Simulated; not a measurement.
TePb: stationary points along a deformation path

The calculation used DFT r2SCAN, scalar-relativistic, plane waves, PAW. The runs took a 500 eV cutoff, a Γ-centred 8×8×8 mesh and Gaussian smearing (0.05 eV). Spin–orbit coupling is left out, which matters for the heavy elements here. No spin polarisation. Energies are free energies at this smearing, counted from the undisturbed cell; pressure is positive in compression.

The starting cell (as given, not relaxed at this level; it stands at 1.7 GPa):

```xyz
2
Lattice="0.0000 3.2270 3.2270 3.2270 0.0000 3.2270 3.2270 3.2270 0.0000" Properties=species:S:1:pos:R:3 pbc="T T T"
Te    3.2270    3.2270    3.2270
Pb    0.0000    0.0000    0.0000
```

At fixed volume and fractional coordinates, lengths along (0.000, 0.000, 1.000) are scaled against those across it; ρ is that ratio over its starting value. V = 33.604 Å³/atom. Δσ is the stress along the axis less the mean stress across it (compression positive).

```
    ρ  ΔE (meV/atom)  Δσ (GPa) space group
0.650         2027.1     76.88       I4/mmm
0.707         1283.5     55.16       I4/mmm
0.780          664.3     34.59       I4/mmm
0.850          287.3     27.23       I4/mmm
0.920           68.9     12.43       I4/mmm
0.960           15.6      5.62       I4/mmm
1.000            0.0      0.00        Fm-3m
1.050           20.0     -5.69       I4/mmm
1.100           72.2    -10.23       I4/mmm
1.200          239.2    -16.70       I4/mmm
1.300          449.8    -20.90       I4/mmm
1.414          726.4    -25.57       I4/mmm
1.500          944.9    -27.95       I4/mmm
```

Q: How does the stress give the slope of the energy, and where is the energy stationary?

A: Along the path d ln(length) is 2/3 d ln ρ on the axis and −1/3 d ln ρ across it, so dE/d ln ρ = −(2/3) V Δσ: the energy falls with ρ where Δσ is positive. Δσ vanishes or changes sign at ρ = 1.000 (Fm-3m), a minimum at 0.0 meV/atom. Pairs of stationary points between two samples would go unseen, and could change a minimum read from distant neighbours into a maximum. At ρ = 1.000 the cell is cubic, where symmetry alone makes the stress isotropic and the slope zero.

Q: Which shear constant sets the curvature at ρ = 1?

A: For a cubic crystal E/V = (2/3) C (ln ρ)² with C = C′ = (C11 − C12)/2, so Δσ = −2C ln ρ. The parabola of Δσ against ln ρ through ρ = 0.960, 1 and 1.050 gives C ≈ 64 GPa with the ions clamped, rough because the steps are large. It is the stress–strain coefficient at this cell's pressure of 1.7 GPa, not the zero-pressure constant.

Q: Integrate that slope from ρ = 1 to 1.200 by the trapezoid rule.

A: With V/N in Å³ and 1 eV/Å³ = 160.2 GPa the slopes at ρ = 1.000, 1.050, 1.100, 1.200 are 0, 796, 1430, 2335 meV/atom per unit of ln ρ. The steps add 19.4 + 51.8 + 163.8 = 235.0 meV/atom, against 239.2 from the energies; the trapezoid rule misses the curvature of the slope within each step.

The gap closes along the scan, which can put kinks into the curve.

Cost: 13 runs of about 2.6 core-minutes in all, on Arm Neoverse V1 (shared hosts).